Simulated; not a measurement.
The following input was run with an electronic-structure code.

```yaml
crystal:
  lattice:
    - [0.0, 4.5253090482, 4.5253090482]
    - [4.5253090482, 0.0, 4.5253090482]
    - [4.5253090482, 4.5253090482, 0.0]
  atoms:
    - { symbol: Cs, position: [0.25, 0.25, 0.25] }
    - { symbol: Cs, position: [0.75, 0.75, 0.75] }
    - { symbol: Cs, position: [0.5, 0.5, 0.5] }
    - { symbol: Bi, position: [0.0, 0.0, 0.0] }
basis:
  ecutwfc: 420
kpoints:
  mp_grid: { grid: [8, 8, 8] }
hamiltonian:
  xc: pbe
scf:
  occupations: { method: gaussian, width: 0.05 }
output:
  forces: true
  stress: true
  eigenvalues: true
```

It can be run as
```bash
dft run input.yaml --threads 1 --pin off --backend cpu --events-out ev --progress --plain --runs-dir out  # memory cap (--max-ram) not shown
```

These are results of DFT PBE, scalar-relativistic, plane waves, PAW, not measurements.

Abridged output (iterations and final results):

```
SCF iter   1: F=—  HF=-29410.002430 eV  |F-HF|=—  |Δ(HF+E_count)|=         —  Δρ=1.06e-3  dr2=5.31e-3  ethr=1.77e-3  ⟨swp⟩=10.3  Hψ=4093  notcnv=0
SCF iter   2: F=—  HF=-29410.003134 eV  |F-HF|=—  |Δ(HF+E_count)|=   7.04e-4  Δρ=5.66e-4  dr2=7.59e-4  ethr=1.26e-5  ⟨swp⟩=2.4  Hψ=1563  notcnv=0  defer=1
SCF iter   3: F=—  HF=-29410.003179 eV  |F-HF|=—  |Δ(HF+E_count)|=   4.49e-5  Δρ=2.22e-4  dr2=1.34e-4  ethr=1.81e-6  ⟨swp⟩=2.6  Hψ=1296  notcnv=0
automatic band count: iteration 3 solves 25 bands in place of 26: the levels show a gap, and the empty bands left out lie too high to hold charge; the band table lists the bands solved (type scf.n_extra_bands for more)
SCF iter   4: F=—  HF=-29410.003206 eV  |F-HF|=—  |Δ(HF+E_count)|=   2.77e-5  Δρ=4.45e-5  dr2=4.01e-6  ethr=3.20e-7  ⟨swp⟩=2.9  Hψ=1422  notcnv=0
SCF iter   5: F=—  HF=-29410.003266 eV  |F-HF|=—  |Δ(HF+E_count)|=   5.98e-5  Δρ=1.04e-5  dr2=1.94e-7  ethr=9.54e-9  ⟨swp⟩=2.1  Hψ=1140  notcnv=0
SCF iter   6: F=-29410.003266 eV  HF=-29410.003266 eV  |F-HF|=4.58e-9  |Δ(HF+E_count)|=   2.43e-7  Δρ=1.91e-6  dr2=1.05e-8  ethr=2.38e-10  ⟨swp⟩=7.4  Hψ=3480  notcnv=0
SCF 1 converged in 6 iterations: F = -29410.003266 eV  dr2 = 1.05e-8
SCF converged after 6 iterations
Free energy (F): -29410.003266 eV
Harris-Foulkes:  -29410.003266 eV  (|F-HF|=4.58e-9)
Internal energy: -29410.003266 eV  (E = F + TS)
E sigma→0 (E₀):  -29410.003266 eV
Fermi energy:    7.327779 eV
--- Per-component energies (eV) ---
  E_band       = -248.611969
  E_kinetic    = 733.516852
  E_local      = -2483.969578  (includes V_loc(G=0)·N_el)
  E_nonlocal   = 648.634756
  E_hartree    = 863.962188
  E_xc         = -675.138185
  E_vxc        = -525.320800  (∫ρ·V_xc dr)
  E_paw        = -25864.398267  (= ΣΔE_a)
  E_vpaw       = -349.398966  (= ΣTr[D̂ρ^β])
  E_aug_tail   = -0.000441  (compensation charges beyond the density's cutoff)
  E_ewald      = -2632.610593
  E_smearing   =  0.000000  (= −TS)
--- Forces (eV/Å), atoms counted from 1 ---
  atom   1  Cs     0.00000000     0.00000000     0.00000000
  atom   2  Cs     0.00000000     0.00000000     0.00000000
  atom   3  Cs     0.00000000     0.00000000     0.00000000
  atom   4  Bi     0.00000000     0.00000000     0.00000000
--- Stress (GPa, compression-positive) ---
        1.750039       0.000000       0.000000
        0.000000       1.750039       0.000000
        0.000000       0.000000       1.750039
  P = ⅓ Tr σ = 1.7500 GPa (17.500 kbar)
--- Band table (eV; the first three rows and the last of 29) ---
  k-point 0: bands = ["-16.4496", "-15.5618", "-15.5172", "-13.9248", "-13.9248", "-13.9248", "-13.9166", "-13.9166", "-3.4313", "-3.4313", "-3.4313", "-2.6479", "-2.6479", "-2.6479", "-2.1666", "-2.1666", "-2.1666", "-1.9646", "6.5259", "6.5259", "6.5259", "7.6391", "8.0377", "8.0377", "10.3146"]
  k-point 1: bands = ["-16.4465", "-15.5626", "-15.5203", "-13.9247", "-13.9247", "-13.9244", "-13.9166", "-13.9166", "-3.4489", "-3.4465", "-3.4465", "-2.6263", "-2.6263", "-2.6076", "-2.3444", "-2.1723", "-2.1723", "-1.7899", "6.3155", "6.4951", "6.4951", "8.1078", "8.2383", "8.2383", "10.0749"]
  k-point 2: bands = ["-16.4389", "-15.5635", "-15.5290", "-13.9247", "-13.9247", "-13.9236", "-13.9166", "-13.9166", "-3.4899", "-3.4802", "-3.4802", "-2.6416", "-2.5772", "-2.5772", "-2.3847", "-2.1856", "-2.1856", "-1.6352", "6.1557", "6.4539", "6.4539", "8.7506", "8.7506", "8.9467", "9.5250"]
  k-point 28: bands = ["-16.4211", "-15.5574", "-15.5574", "-13.9245", "-13.9232", "-13.9232", "-13.9166", "-13.9166", "-3.7429", "-3.4824", "-3.4824", "-2.7343", "-2.5958", "-2.2771", "-2.2771", "-2.2552", "-2.2449", "-1.4456", "6.4379", "6.4379", "6.7858", "8.7278", "9.1235", "9.1236", "9.4718"]
```

Self-consistency was reached.

Spin–orbit coupling is left out, which can shift energies with elements as heavy as these.

Run time: the PBE single point behind this (4 atoms in its input) took 4.5 s of wall time on one thread (processor not recorded). The program was a development build.
